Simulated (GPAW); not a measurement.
# C (Fd-3m) in GPAW: a series of runs

Aim: see how the results for C move with the level of theory and the settings. Levels: PBEsol, revPBE+D3(BJ), GLLB-SC. Tasks: equation of state, density of states, single point.

Program: GPAW 26.7.0. These are calculated values, not measurements. Logs are shortened: lines on timing, memory, paths and dates and some standing lists are left out, and cuts for length are marked. The log counts tension as positive stress, the text compression.

## 1. The structure

Symmetry: Fd-3m, No. 227, cubic system. The conventional cell has a = 3.567 Å, b = 3.567 Å, c = 3.567 Å, α = 90.00°, β = 90.00°, γ = 90.00°. C (site symmetry -43m) is surrounded by 4 C at 1.54 Å.

This isn't the form of C at room conditions, which is graphite.

## 2. Equation of state, PBEsol

run.py reads:

```python
from ase import Atoms
from ase.eos import EquationOfState
from ase.io import Trajectory
from ase.units import GPa
from gpaw import GPAW, setup_paths

setup_paths.insert(0, '.')

atoms = Atoms(['C', 'C'],
              cell=[[0.0, 1.78337, 1.78337],
                    [1.78337, 0.0, 1.78337],
                    [1.78337, 1.78337, 0.0]],
              scaled_positions=[[0.75, 0.75, 0.75],
                                [0.5, 0.5, 0.5]],
              pbc=True)

traj = Trajectory('eos.traj', 'w')
volumes, energies = [], []
for x in [0.94, 0.96, 0.98, 1.0, 1.02, 1.04, 1.06]:
    a = atoms.copy()
    a.set_cell(atoms.cell * x**(1 / 3), scale_atoms=True)
    calc = GPAW(mode='fd',
                h=0.15,
                xc='PBEsol',
                kpts={'size': (10, 10, 10), 'gamma': False},
                occupations={'name': 'fermi-dirac', 'width': 0.05},
                nbands=11,
                convergence={'density': 1e-05, 'energy': 1e-05},
                charge=-0.1,
                maxiter=60,
                txt=f'eos-{x:.2f}.txt')
    a.calc = calc
    energies.append(a.get_potential_energy(force_consistent=True))
    volumes.append(a.get_volume())
    calc.write(f'eos-{x:.2f}.gpw')
    traj.write(a)
    print(f'{x:.2f} {volumes[-1]:10.4f} A^3 {energies[-1]:14.6f} eV', flush=True)

v0, e0, B = EquationOfState(volumes, energies, eos='birchmurnaghan').fit()
print(f'V0 = {v0:.4f} A^3, E0 = {e0:.6f} eV, B0 = {B / GPa:.2f} GPa')
```

Potentials or basis: PAW data sets generated in the run's folder for this functional, fd.

Command:

```
> gpaw-setup -f PBEsol C
> OMP_NUM_THREADS=1 python run.py
```

The log of the run:

```text
__  _  _
 | _ |_)|_||  |
 |__||  | ||/\| - 26.7.0

Input parameters:
  mode=FD(),
  charge=-0.1,
  convergence={'density': 1e-05, 'energy': 1e-05},
  h=0.15,
  kpts=MonkhorstPack(size=(10, 10, 10), gamma=False),
  maxiter=60,
  nbands=11,
  occupations=Occupations(name='fermi-dirac', width=0.05),
  xc=XC(name='PBEsol')

Diagonalizing LCAO Hamiltonian
Converting LCAO to fd mode

          C
       C

Atoms  # Å, Bohr magnetons
|   | symbol |        x |        y |        z |    initial magnetic moments |
|---|--------|----------|----------|----------|-----------------------------|
| 0 |      C | 2.620447 | 2.620447 | 2.620447 | ( 0.0000,  0.0000,  0.0000) |
| 1 |      C | 1.746964 | 1.746964 | 1.746964 | ( 0.0000,  0.0000,  0.0000) |

Unit cell  # Å
| periodic |        x |        y |        z |  lengths |    angles |
|----------|----------|----------|----------|----------|-----------|
|      yes | 0.000000 | 1.746964 | 1.746964 | 2.470581 | 60.000000 |
|      yes | 1.746964 | 0.000000 | 1.746964 | 2.470581 | 60.000000 |
|      yes | 1.746964 | 1.746964 | 0.000000 | 2.470581 | 60.000000 |

Number of symmetries: 24
Symmetry operations  # r_c * U_cc + t_c -> r_c
|    | kind |            matrix            |
|----|------|------------------------------|
|  0 |  E   |  1, 0, 0,  0, 1, 0,  0, 0, 1 |
|  1 |  σ   |  1, 0, 0,  0, 0, 1,  0, 1, 0 |
|  2 |  σ   |  1, 0,-1,  0, 1,-1,  0, 0,-1 |
|  3 |  C3  |  1, 0,-1,  0, 0,-1,  0, 1,-1 |
|  4 |  C3  |  1,-1, 0,  0,-1, 1,  0,-1, 0 |
|  5 |  σ   |  1,-1, 0,  0,-1, 0,  0,-1, 1 |
|  6 |  σ   |  0, 1, 0,  1, 0, 0,  0, 0, 1 |
|  7 |  C3  |  0, 1, 0,  0, 0, 1,  1, 0, 0 |
|  8 |  C2  |  0, 1,-1,  1, 0,-1,  0, 0,-1 |
|  9 |  S4  |  0, 1,-1,  0, 0,-1,  1, 0,-1 |
| 10 |  C3  |  0, 0, 1,  1, 0, 0,  0, 1, 0 |
| 11 |  σ   |  0, 0, 1,  0, 1, 0,  1, 0, 0 |
| 12 |  S4  |  0, 0,-1,  1, 0,-1,  0, 1,-1 |
| 13 |  C3  |  0, 0,-1,  0, 1,-1,  1, 0,-1 |
| 14 |  S4  |  0,-1, 1,  1,-1, 0,  0,-1, 0 |
| 15 |  C2  |  0,-1, 1,  0,-1, 0,  1,-1, 0 |
| 16 |  C3  |  0,-1, 0,  1,-1, 0,  0,-1, 1 |
| 17 |  S4  |  0,-1, 0,  0,-1, 1,  1,-1, 0 |
| 18 |  S4  | -1, 1, 0, -1, 0, 1, -1, 0, 0 |
| 19 |  C3  | -1, 1, 0, -1, 0, 0, -1, 0, 1 |
| 20 |  C3  | -1, 0, 1, -1, 1, 0, -1, 0, 0 |
| 21 |  S4  | -1, 0, 1, -1, 0, 0, -1, 1, 0 |
| 22 |  σ   | -1, 0, 0, -1, 1, 0, -1, 0, 1 |
| 23 |  C2  | -1, 0, 0, -1, 0, 1, -1, 1, 0 |

BZ-sampling:
  Number of BZ points: 1000
  Number of IBZ points: 110

  Your k-points are not as symmetric as your crystal!

  Monkhorst-Pack size: [10, 10, 10]
  Monkhorst-Pack shift: [0, 0, 0]

K-points  # in reciprocal-cell coordinates
|     |                                coordinates |     weight |
|-----|--------------------------------------------|------------|
|   0 | (  0.05000000,   0.05000000,  -0.05000000) | 0.00600000 |
|   1 | (  0.05000000,   0.05000000,   0.05000000) | 0.00200000 |
|   2 | (  0.15000000,  -0.05000000,  -0.05000000) | 0.00600000 |
|   3 | (  0.15000000,   0.05000000,  -0.15000000) | 0.01200000 |
|   4 | (  0.15000000,   0.05000000,  -0.05000000) | 0.01200000 |
|   5 | (  0.15000000,   0.05000000,   0.05000000) | 0.00600000 |
|   6 | (  0.15000000,   0.15000000,  -0.15000000) | 0.00600000 |
|   7 | (  0.15000000,   0.15000000,  -0.05000000) | 0.00600000 |
|   8 | (  0.15000000,   0.15000000,   0.05000000) | 0.00600000 |
|   9 | (  0.15000000,   0.15000000,   0.15000000) | 0.00200000 |
| ... |                                            |            |
| 109 | (  0.45000000,   0.45000000,   0.45000000) | 0.00200000 |

Uniform wave function grid shape: (np.int64(12), np.int64(12), np.int64(12))
Spin-components: 1 (collinear spins)
Bands:           11
Projectors:      10
Spin-degeneracy: 2
Datatype:        complex128

Density:
  Valence electrons: 8.0
  Components: 1
  Grid points: [12 12 12]
  Charge: -0.1  # |e|

Potential:
  Grid points: [12 12 12]

species:
  C:
    name:    Carbon
    Z:       6.0
    valence: 4
    core:    2
    charge:  0.0  # [|e|]
    compensation charges:
      type: gauss
      rc: 0.20  # [Å]
      lmax: 2
    cutoffs:
      filter: 1.14  # [Å]
      core: 1.14  # [Å]
    projectors
    | kind |    occ | energy [eV] | rcut [Å] |
    |------|--------|-------------|----------|
    |   2s |  2.000 |     -13.648 |    0.635 |
    |   2p |  2.000 |      -5.232 |    0.635 |
    |    s |        |      13.563 |    0.635 |
    |    p |        |      21.979 |    0.635 |
    |    d |        |       0.000 |    0.635 |

    Using partial waves for C as LCAO basis

Reference energy: -2045.923931  # eV

eigensolver:
  PPCG
  Converge bands: occupied
  niter=2

density mixing:
  MSR1-Mixer
  Pratt-step length: 0.05
  Maximum mixing coefficient: 0.75
  Old densities: 10
  SVD Regularization: 0.005
  Good broyden scale: 1.0
  Trust region scale: 1.0
  Backstep threshold: 4.0
  History deletion threshold: 6.0
  Fourier metric: weight=20.0, sigma=0.015

occupation numbers:
  Fermi-Dirac:
    width: 0.0500  # eV

FastPoissonSolver using
    Stencil: 12*3+1=37 point O(h^6) finite-difference Laplacian
    FFT axes: [np.int64(0), np.int64(1), np.int64(2)]
    FST axes: []

xc functional:
  name: PBEsol with 2 nearest neighbor stencil
interpolation: tri-quintic # 5. degree polynomial

convergence criteria:
- Maximum integral of absolute [dens]ity change: 1e-05 electrons / valence electron
- Maximum [total energy] change in last 3 cyles: 1e-05 eV / valence electron
- Maximum integral of absolute [eigenst]ate change: 4e-08 eV^2 / valence electron
maximum number of iterations: 60

SCF iterations
|iter     | |      energy | eigst |  dens |
|---------|-|-------------|-------|-------|
|iter:   1| |  -18.030196 | +0.99 |       |
|iter:   2| |  -17.981645 | -0.61 | -0.80 |
|iter:   3| |  -17.432775 | -0.68 | -0.82 |
|iter:   4| |  -17.429737 | -1.79 | -1.53 |
|iter:   5| |  -17.430468 | -3.21 | -2.12 |
|iter:   6| |  -17.430468 | -4.49 | -3.29 |
|iter:   7| |  -17.430468c| -5.72 | -3.68 |
|iter:   8| |  -17.430468c| -6.71 | -4.09 |
|iter:   9| |  -17.430468c| -7.82c| -5.41c|

Converged in 9 steps
Energy contributions relative to reference atoms: (reference = -2045.923931)

Energy contributions:
  Kinetic:          27.862783
  Coulomb:         -22.373321
  Zero:              0.320383
  External:          0.000000
  Xc:              -23.238744
  Entropy:          -0.003139
  Spinorbit:         0.000000
  ----------------------------
  Free energy:     -17.432038
  Extrapolated:    -17.430468

dipole moment: (1.970100, 1.970100, 1.970100)  # |e|*Ang

Fermi level: 18.072
Eigenvalues  # (at kpt = [0.050, 0.050, -0.050])
| band index |      eig [eV] | occ [0-2] |
|------------|---------------|-----------|
|          0 |        -9.064 |     2.000 |
|          1 |        11.694 |     2.000 |
|          2 |        12.213 |     2.000 |
|          3 |        12.699 |     2.000 |
|          4 |        18.790 |     0.000 |
|          5 |        19.792 |     0.000 |
|          6 |        19.873 |     0.000 |
|          7 |        27.934 |     0.000 |
|          8 |        33.212 |     0.000 |
|          9 |        36.219 |     0.000 |
|         10 |        39.496 |     0.000 |

No gap
No difference between direct/indirect transitions
# Writing to eos-0.94.gpw (mode='')
```

Wall time 2.1 min (1 thread of Arm Neoverse V1, shared host); peak memory 0.23 GiB.

What came out:

* Equilibrium volume: 5.94 Å³/atom (rough: see the caveat)
* Bulk modulus: 435 GPa (rough)

Energy against volume, from the lowest point:
| volume (Å³/atom) | energy (meV/atom) |
| --- | --- |
| 5.332 | 97.47 |
| 5.445 | 63.02 |
| 5.558 | 36.48 |
| 5.672 | 17.41 |
| 5.785 | 5.44 |
| 5.899 | 0.00 |
| 6.012 | 0.42 |

Caveat: the cell carries a net charge on a neutralising background, which shifts energy and pressure; the fit is doubtful: noisy points or a state that changes with volume; the real-space grid adds noise to forces.

## 3. Density of states, revPBE+D3(BJ), collinear spin, ferromagnetic start

run.py reads:

```python
import numpy as np
from ase.calculators.mixing import SumCalculator
from ase.dft.bandgap import bandgap
from ase.io import read, write
from dftd3.ase import DFTD3
from gpaw import GPAW, setup_paths

setup_paths.insert(0, '.')

atoms = read('POSCAR')
atoms.set_initial_magnetic_moments([0.5, 0.5])

calc = GPAW(mode='fd',
            h=0.16,
            xc='revPBE',
            kpts={'size': (10, 10, 10), 'gamma': True},
            occupations={'name': 'fermi-dirac', 'width': 0.05},
            nbands=11,
            convergence={'density': 1e-05, 'energy': 1e-05},
            maxiter=150,
            txt='gpaw.txt')
atoms.calc = SumCalculator([calc, DFTD3(method='revpbe', damping='d3bj')])
energy = atoms.get_potential_energy()
forces = atoms.get_forces()
calc.write('gs.gpw')
write('result.traj', atoms)
print(f'Energy: {energy:.6f} eV')
print('Forces (eV/A):')
print(forces.round(4))
print('Moments:', calc.get_magnetic_moments().round(3))
print('Fermi level:', round(calc.get_fermi_level(), 4), 'eV')
print(f'Gap: {bandgap(calc)[0]:.4f} eV, direct: {bandgap(calc, direct=True)[0]:.4f} eV')

dense = calc.fixed_density(kpts={'size': (15, 15, 15), 'gamma': True}, update_fermi_level=True,
                           nbands=18, convergence={'bands': 'CBM+6.0', 'eigenstates': 1e-6}, txt='dos.txt')
ef = dense.get_fermi_level()
dos = dense.dos(shift_fermi_level=False)
energies = np.linspace(ef - 14, ef + 6, 401)
spins = [0, 1]
columns = [energies] + [dos.raw_dos(energies, spin=s, width=0.1) for s in spins]
for symbol, l in [('C', 0), ('C', 1)]:
    for s in spins:
        columns.append(sum(dos.raw_pdos(energies, a=a.index, l=l, spin=s, width=0.1)
                           for a in atoms if a.symbol == symbol))
np.savetxt('dos.dat', np.array(columns).T, fmt='%.4f')
print('Fermi level on the dense mesh:', round(ef, 4), 'eV')
```

POSCAR reads:

```
C
1.0
    0.0000000000      1.7833700000      1.7833700000
    1.7833700000      0.0000000000      1.7833700000
    1.7833700000      1.7833700000      0.0000000000
C
2
Direct
    0.7500000000      0.7500000000      0.7500000000
    0.5000000000      0.5000000000      0.5000000000
```

Potentials or basis: PAW data sets generated in the run's folder for this functional, fd.

Command:

```
> gpaw-setup -f revPBE C
> OMP_NUM_THREADS=1 python run.py
```

Run time: 68 s. Hardware: 1 thread of Arm Neoverse V1, shared host; peak memory 0.31 GiB.

It converged, with:

- Free energy: -18.1579 eV
- Band gap on the k mesh: 4.17 eV, indirect (least direct gap 5.59 eV)
- Net moment: 0.00 μB per cell
- Dispersion energy per atom: -0.395 eV

Levels at points of the mesh, in eV from the valence-band top:
Spin up:
```tsv
k point	band 1	band 2	band 3	band 4	band 5	band 6	band 7
(0.00, 0.00, 0.00)	-21.53	-0.01	-0.01	0.00	5.59	5.59	5.60
(0.50, 0.50, 0.00)	-12.82	-12.81	-6.31	-6.31	4.76	4.76	16.86
(0.50, 0.50, 0.50)	-15.77	-13.39	-2.81	-2.81	8.46	8.46	8.81
```
Spin down:
| k point | band 1 | band 2 | band 3 | band 4 | band 5 | band 6 | band 7 |
| --- | --- | --- | --- | --- | --- | --- | --- |
| (0.00, 0.00, 0.00) | -21.53 | -0.01 | -0.01 | 0.00 | 5.59 | 5.59 | 5.60 |
| (0.50, 0.50, 0.00) | -12.82 | -12.81 | -6.31 | -6.31 | 4.76 | 4.76 | 16.86 |
| (0.50, 0.50, 0.50) | -15.77 | -13.39 | -2.81 | -2.81 | 8.46 | 8.46 | 8.81 |

States per cell in windows of 1 eV (zero at the valence-band top; states under -8 eV left out):
```
from (eV)    up  down
     -8.0  0.26  0.26
     -7.0  0.34  0.34
     -6.0  0.36  0.36
     -5.0  0.38  0.38
     -4.0  0.34  0.34
     -3.0  0.20  0.20
     -2.0  0.12  0.12
     -1.0  0.05  0.05
      0.0  0.00  0.00
      1.0  0.00  0.00
      2.0  0.00  0.00
      3.0  0.00  0.00
      4.0  0.06  0.06
      5.0  0.20  0.20
      6.0  0.26  0.26
```

Caveat: the real-space grid adds noise to forces.

## 4. Single point, GLLB-SC (volume scaled by 0.92)

run.py reads:

```python
from ase.dft.bandgap import bandgap
from ase.io import write
from ase.spacegroup import crystal
from gpaw import GPAW, PW

# C 8a
atoms = crystal(['C'],
                basis=[[0.25, 0.25, 0.25]],
                spacegroup=227, setting=1,  # Fd-3m
                cellpar=[3.46897147, 3.46897147, 3.46897147, 90.0, 90.0, 90.0],
                primitive_cell=True)

calc = GPAW(mode=PW(650),
            xc='GLLBSC',
            kpts={'size': (11, 11, 11), 'gamma': True},
            occupations={'name': 'fermi-dirac', 'width': 0.01},
            nbands=11,
            convergence={'density': 1e-05, 'energy': 1e-05},
            maxiter=150,
            txt='gpaw.txt')
atoms.calc = calc
energy = atoms.get_potential_energy()
calc.write('gs.gpw')
write('result.traj', atoms)
print('Fermi level:', round(calc.get_fermi_level(), 4), 'eV')
print(f'Gap: {bandgap(calc)[0]:.4f} eV, direct: {bandgap(calc, direct=True)[0]:.4f} eV')
```

Potentials or basis: the program's PAW data sets (release 1.2.1) made for this functional, pw.

Command:

```
> OMP_NUM_THREADS=1 python run.py
```

Wall time 6.2 s (1 thread of Arm Neoverse V2, shared host); peak memory 0.13 GiB.

The run converged. Its results:

| Item | Value |
| --- | --- |
| Band gap on the k mesh, Kohn-Sham part alone | 4.35 eV, indirect (least direct gap 6.01 eV) |

Levels at points of the mesh, in eV from the valence-band top:
```csv
k point,band 2,band 3,band 4,band 5,band 6,band 7
"(0.00, 0.00, 0.00)",0.00,0.00,0.00,6.01,6.01,6.01
```

Caveat: a model potential gives levels but no total energy; an odd mesh through Γ misses points on the zone boundary, where band edges often lie.
